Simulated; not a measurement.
Crystal: CuO (Tenorite).

```
Cu O
1.0
     2.34185   -1.71130    0.00000
     2.34185    1.71130    0.00000
    -0.85003    0.00000    5.05787
Cu O
2 2
Direct
  0.50000 0.00000 0.50000
  0.00000 0.50000 0.00000
  0.41840 0.58160 0.75000
  0.58160 0.41840 0.25000
```

Base run:

| Quantity | Value |
| --- | --- |
| Program | unnamed code |
| Functional | PBEsol |
| Potentials or basis | built-in PAW |
| Cutoff | 420 eV |
| Density cutoff | 1680 eV |
| k mesh | 10 × 10 × 5 |
| Occupations | fermi-dirac, width 0.05 eV |
| Spin | no spin polarisation |

Its results: band gap on the k mesh none (metal or under the smearing width); pressure -2.7 GPa; largest force 0.362 eV/Å.

The run is repeated on the same cell with these changes: functional from PBEsol to LDA. What comes out?

Band gap on the k mesh none (metal or under the smearing width); pressure -9.6 GPa; largest force 0.473 eV/Å.

LDA binds more tightly than PBEsol, so the same cell stands under less pressure.

Caveats: the run has no spin polarisation; semilocal functionals often make such compounds metallic where correlation or magnetic order opens a gap, which also shifts bond lengths; the PAW data sets come from PBE, with cores solved anew for the run's functional, which leaves a small shift of forces and pressure.

Not every run made on this cell is shown here.

Of two timed runs behind this (inputs of 4 atoms), the shorter took 14 s of wall time and the longer 16 s, on 2 threads of Arm Neoverse V1 or Intel Xeon at 2.5 GHz (Skylake/Cascade Lake). Of these: PBEsol band structure, 16 s. The hosts were shared, so the times are rough. The program was a development build.
